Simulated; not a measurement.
## An input for Pd

The cell (1 atom) is Pd as an experimental structure (space group Fm-3m). Source: COD entry 1011106; it may be a high-temperature, high-pressure or metastable form.

Method: DFT, LDA, PAW, plane waves, scalar-relativistic.

```yaml
crystal:
  lattice:
    - [0.0, 1.9405, 1.9405]
    - [1.9405, 0.0, 1.9405]
    - [1.9405, 1.9405, 0.0]
  atoms:
    - { symbol: Pd, position: [0.0, 0.0, 0.0] }
hamiltonian:
  xc: lda
  pseudopotentials: { kind: paw }
basis:
  ecutwfc: 420
kpoints:
  mp_grid: { grid: [11, 11, 11] }
scf:
  occupations: { method: fermi_dirac, width: 0.1 }
  lower_state_search: "off"
  algorithm: density_mixing
  max_iter: 100
  mixing: { algorithm: anderson, ndim: 8, beta: 3.0 }
output:
  forces: true
  stress: true
```

The run was started with:
```sh
dft run input.yaml --threads 2 --pin off --max-ram 5120MiB --backend cpu --events-out ev --progress --plain --runs-dir out
```

Machine: 2 threads of Arm Neoverse V2, with other jobs on the host.

Q: Does the program run this input?

A: No, it refuses it: invalid value for `scf.mixing.beta`: must be finite and in (0, 1]; got 3

Q: What has to change?

A: The setting at fault is “Anderson, β 3.0, history 8”: with the default settings (MSR1 mixing, preconditioner none) the same cell converges in 6 iterations, with no gap on the k-mesh. Changes that cure it: β lowered to 0.75 (5 iterations).
